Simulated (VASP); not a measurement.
The system is Zr.

```
Zr
1.0
    -1.81000    1.81000    1.81000
     1.81000   -1.81000    1.81000
     1.81000    1.81000   -1.81000
Zr
1
Direct
  0.00000 0.00000 0.00000
```

This isn't the form of Zr at room conditions, which is hcp.

| Quantity | Value |
| --- | --- |
| Program | VASP 6.6.1 |
| Task | relaxation of cell and atoms |
| Functional | LAK |
| Potentials or basis | VASP PAW PBE potentials, release 64 (Zr_sv) |
| Cutoff | 600 eV |
| k mesh | 10 × 10 × 10 |
| Occupations | methfessel-paxton, width 0.1 eV |
| Spin | no spin polarisation |

At the start: pressure 3.3 GPa; volume 23.72 Å³/atom.

Q: How do energy, volume and symmetry change on relaxing?

A: Over 3 steps the energy falls by 8.8 meV/atom and the volume is 24.60 Å³/atom (+3.7 %); space group Im-3m (No. 229, to 0.05 Å).

The path:
| step | energy change (eV) | largest force (eV/Å) | pressure (GPa) | volume (Å³) |
| --- | --- | --- | --- | --- |
| 1 | 0.0000 | 0.0000 | 3.29 | 23.72 |
| 2 | -0.0016 | 0.0000 | -2.72 | 25.43 |
| 3 | -0.0088 | 0.0000 | -0.01 | 24.60 |

Final structure:
```cif
data_structure
_symmetry_space_group_name_H-M 'P 1'
_symmetry_Int_Tables_number 1
_cell_length_a 3.1734
_cell_length_b 3.1734
_cell_length_c 3.1734
_cell_angle_alpha 109.471
_cell_angle_beta 109.471
_cell_angle_gamma 109.471
_cell_volume 24.60
loop_
_atom_site_label
_atom_site_type_symbol
_atom_site_fract_x
_atom_site_fract_y
_atom_site_fract_z
_atom_site_occupancy
Zr1 Zr 0.00000 0.00000 0.00000 1
```

Caveat: the PAW data sets were made with another functional, which shifts forces and pressure a little.

The LAK cell relaxation behind this took 2.8 min of wall time on one MPI rank of AMD EPYC 9R45 (Zen 5). Command: `mpirun -np 1 vasp_std > vasp.out`. The host was shared with other jobs.
